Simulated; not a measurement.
# ZrS (Fm-3m): settings compared, part 2 of 2

## 4. Band structure, PBE+D3(BJ), spin-orbit coupling, no magnetisation

Input file input.yaml:

```yaml
crystal:
  lattice:
    - [0.0, 2.625, 2.625]
    - [2.625, 0.0, 2.625]
    - [2.625, 2.625, 0.0]
  atoms:
    - { symbol: Zr, position: [0.0, 0.0, 0.0] }
    - { symbol: S, position: [0.5, 0.5, 0.5] }
kpoints:
  mp_grid: { grid: [7, 7, 7] }
  band_path:
    path:
      - [0.0, 0.0, 0.0]
      - [0.5, 0.0, 0.5]
      - [0.5, 0.25, 0.75]
      - [0.375, 0.375, 0.75]
      - [0.0, 0.0, 0.0]
      - [0.5, 0.5, 0.5]
      - [0.625, 0.25, 0.625]
      - [0.5, 0.25, 0.75]
    npoints: 6
scf:
  occupations: { method: gaussian, width: 0.1 }
hamiltonian:
  xc: pbe
  dispersion: d3bj
  pseudopotentials: { kind: all_electron, lapw: { basis_error: 0.001 } }
magnetization:
  noncollinear: true
  spin_orbit: true
output:
  forces: true
  stress: true
  eigenvalues: true
```

Potentials or basis: all-electron LAPW, relativistic spinors.

The run is started by

```console
$ dft run input.yaml --threads 1 --pin off --max-ram 3072MiB --backend cpu --events-out ev --progress --plain --runs-dir out
```

What it wrote:

```text
Warning: RAYON_NUM_THREADS=1 ignored (pool sized by the plan → 1); use --threads N
LAPW: plane waves up to 7.491 Å⁻¹, error target 1.0e-3 eV per atom; Dirac's equation on spinors; S in spheres of 1.178 Å, 14 of its electrons in bands; Zr in spheres of 1.447 Å, 28 of its electrons in bands (how accurate: hamiltonian.pseudopotentials.lapw.basis_error, Limitations)
[... 71 lines left out ...]
  k-point 2: bands = ["-306.0450", "-306.0450", "-292.3765", "-292.3765", "-292.3765", "-292.3765", "-191.1720", "-191.1720", "-155.3424", "-155.3424", "-155.3424", "-155.3424", "-152.8479", "-152.8479", "-152.8479", "-152.8479", "-152.8407", "-152.8407", "-136.7900", "-136.7900", "-135.5285", "-135.5285", "-135.5285", "-135.5285", "-33.7978", "-33.7978", "-13.0660", "-13.0660", "-11.3834", "-11.3834", "-11.2465", "-11.2465", "1.2266", "1.2266", "9.5923", "9.5923", "10.8561", "10.8561", "10.8917", "10.8917", "15.9366", "15.9366", "16.2440", "16.2440", "16.2523", "16.2523", "18.9151", "18.9151", "18.9384", "18.9384", "20.4482", "20.4482"]
  k-point 19: bands = ["-306.0450", "-306.0450", "-292.3765", "-292.3765", "-292.3765", "-292.3765", "-191.1720", "-191.1720", "-155.3424", "-155.3424", "-155.3424", "-155.3424", "-152.8479", "-152.8479", "-152.8479", "-152.8479", "-152.8407", "-152.8407", "-136.7900", "-136.7900", "-135.5285", "-135.5285", "-135.5285", "-135.5285", "-33.7802", "-33.7802", "-13.1315", "-13.1315", "-11.4390", "-11.4390", "-11.3658", "-11.3658", "1.5296", "1.5296", "9.7864", "9.7864", "10.2030", "10.2030", "10.5741", "10.5741", "15.6924", "15.6924", "16.8570", "16.8570", "18.2753", "18.2753", "18.4446", "18.4446", "18.7556", "18.7556", "22.8502", "22.8502"]
```

It took 60 s on 1 thread of Arm Neoverse V1, shared host; peak memory 0.42 GiB.

What came out:

- Free energy: -108805.2210 eV
- Pressure: -6.1 GPa
- Band gap along the path: none (metal or under the smearing width)

Levels at the corners of the path, in eV from the Fermi level:
```csv
point,band 39,band 40,band 41,band 42,band 43,band 44,band 45,band 46
Γ,-3.49,-3.49,-1.37,-1.37,-1.37,-1.37,-1.31,-1.31
X,-4.41,-4.41,-3.42,-3.42,0.50,0.50,2.29,2.29
W,-5.88,-5.88,0.00,0.00,0.05,0.05,1.77,1.77
K,-5.29,-5.29,-1.46,-1.46,1.74,1.74,1.95,1.95
Γ,-3.49,-3.49,-1.37,-1.37,-1.37,-1.37,-1.31,-1.31
L,-5.95,-5.95,1.44,1.44,1.45,1.45,1.77,1.77
U,-5.29,-5.29,-1.46,-1.46,1.74,1.74,1.95,1.95
W,-5.88,-5.88,0.00,0.00,0.05,0.05,1.77,1.77
```

Caveat: the k mesh is thin for a metal, which can move the energy by tens of meV per atom; pairwise dispersion overbinds metals, which lowers pressure and volume.

## 5. Band structure, LDA

input.yaml, as its differences from that of step 4:

```diff
@@ -9,3 +9,3 @@
 kpoints:
-  mp_grid: { grid: [7, 7, 7] }
+  mp_grid: { grid: [9, 9, 9] }
   band_path:
@@ -22,10 +22,6 @@
 scf:
-  occupations: { method: gaussian, width: 0.1 }
+  occupations: { method: fermi_dirac, width: 0.05 }
 hamiltonian:
-  xc: pbe
-  dispersion: d3bj
+  xc: lda
   pseudopotentials: { kind: all_electron, lapw: { basis_error: 0.001 } }
-magnetization:
-  noncollinear: true
-  spin_orbit: true
 output:
```

Potentials or basis: all-electron LAPW, scalar-relativistic.

The run is started by

```console
$ dft run input.yaml --threads 1 --pin off --max-ram 3072MiB --backend cpu --events-out ev --progress --plain --runs-dir out
```

Run time: 7.6 s. Hardware: 1 thread of Arm Neoverse V2, shared host; peak memory 0.27 GiB.

It converged, with:

* Free energy: -108654.2193 eV
* Pressure: -9.1 GPa
* Band gap along the path: none (metal or under the smearing width)

Levels at the corners of the path, in eV from the Fermi level:
| point | band 17 | band 18 | band 19 | band 20 | band 21 | band 22 | band 23 | band 24 | band 25 | band 26 |
| --- | --- | --- | --- | --- | --- | --- | --- | --- | --- | --- |
| Γ | -15.70 | -3.42 | -3.42 | -3.42 | -1.30 | -1.30 | -1.30 | -0.64 | -0.64 | 1.85 |
| X | -14.85 | -6.14 | -4.36 | -4.36 | -3.37 | 0.54 | 2.40 | 2.40 | 2.78 | 3.27 |
| W | -14.55 | -6.03 | -5.81 | -5.81 | 0.08 | 0.08 | 1.78 | 2.37 | 2.41 | 7.60 |
| K | -14.57 | -6.21 | -6.01 | -5.19 | -1.41 | 1.81 | 2.02 | 2.44 | 2.56 | 5.09 |
| Γ | -15.70 | -3.42 | -3.42 | -3.42 | -1.30 | -1.30 | -1.30 | -0.64 | -0.64 | 1.85 |
| L | -14.14 | -7.93 | -5.88 | -5.88 | 1.50 | 1.50 | 1.82 | 1.99 | 5.64 | 5.64 |
| U | -14.57 | -6.21 | -6.01 | -5.19 | -1.41 | 1.81 | 2.02 | 2.44 | 2.56 | 5.09 |
| W | -14.55 | -6.03 | -5.81 | -5.81 | 0.08 | 0.08 | 1.78 | 2.37 | 2.41 | 7.60 |

## 6. Elastic constants, PBEsol

Input file input.yaml:

```yaml
crystal:
  lattice:
    - [0.0, 2.625, 2.625]
    - [2.625, 0.0, 2.625]
    - [2.625, 2.625, 0.0]
  atoms:
    - { symbol: Zr, position: [0.0, 0.0, 0.0] }
    - { symbol: S, position: [0.5, 0.5, 0.5] }
kpoints:
  mp_grid: { grid: [7, 7, 7] }
scf:
  occupations: { method: fermi_dirac, width: 0.05 }
hamiltonian:
  xc: pbesol
  pseudopotentials: { kind: all_electron, lapw: { basis_error: 0.001 } }
output:
  forces: true
  stress: true
elastic:
  mode: clamped_ion
  stencil: two_point
```

Potentials or basis: all-electron LAPW, scalar-relativistic.

The run is started by

```console
$ dft run input.yaml --threads 1 --pin off --max-ram 3072MiB --backend cpu --events-out ev --progress --plain --runs-dir out
```

It took 36 s on 1 thread of Arm Neoverse V2, shared host; peak memory 0.35 GiB.

It converged, with:

| Item | Value |
| --- | --- |
| Free energy | -108720.4987 eV |
| Pressure | -6.3 GPa |
| Band gap on the k mesh | none (metal or under the smearing width) |
| Clamped-ion elastic constants C11, C12, C44 | 304, 27, 19 GPa |
| Voigt bulk modulus | 119 GPa |

Levels at points of the mesh, in eV from the Fermi level:
```
           k point  band 17  band 18  band 19  band 20  band 21  band 22  band 23  band 24  band 25  band 26
(0.00, 0.00, 0.00)   -15.78    -3.47    -3.47    -3.47    -1.35    -1.35    -1.35    -0.68    -0.68     1.82
```

Elastic tensor in Voigt notation (GPa, ions clamped, in the Cartesian axes of the cell as first typed):
```
304  27  27   0   0   0
 27 304  27   0   0   0
 27  27 304   0   0   0
  0   0   0  19   0   0
  0   0   0   0  19   0
  0   0   0   0   0  19
```

Caveat: the k mesh is thin for a metal, which can move the energy by tens of meV per atom; a metal's response needs a denser mesh; the cell is more than 3 GPa from zero pressure, which shifts response properties; elastic constants of metals need much finer meshes, so these are rough.

## 7. The runs side by side

| task | level | potentials or basis | spin | k mesh | cutoff (eV) | smearing | gap on the mesh (eV) | pressure (GPa) |
| --- | --- | --- | --- | --- | --- | --- | --- | --- |
| band structure | PBE | all-electron LAPW, scalar-relativistic | off | 9 × 9 × 9 | 212 | fermi-dirac 0.05 eV | - | -1.6 |
| phonons | PBE | all-electron LAPW, scalar-relativistic | off | 7 × 7 × 7 | 224 | fermi-dirac 0.05 eV | none | - |
| band structure | PBE+D3(BJ) | all-electron LAPW, relativistic spinors | SOC, no magnetisation | 7 × 7 × 7 | 214 | gaussian 0.1 eV | - | -6.1 |
| band structure | LDA | all-electron LAPW, scalar-relativistic | off | 9 × 9 × 9 | 211 | fermi-dirac 0.05 eV | - | -9.1 |
| elastic constants | PBEsol | all-electron LAPW, scalar-relativistic | off | 7 × 7 × 7 | 224 | fermi-dirac 0.05 eV | none | -6.3 |

Alike in all rows: cell as given; basis error allowed 0.001 eV/atom.

Caveats: the k mesh is thin for a metal, which can move the energy by tens of meV per atom (some runs); a metal's response needs a denser mesh (some runs); pairwise dispersion overbinds metals, which lowers pressure and volume (some runs); the cell is more than 3 GPa from zero pressure, which shifts response properties (some runs); elastic constants of metals need much finer meshes, so these are rough (some runs).

Compare energies only between runs with the same functional and basis.
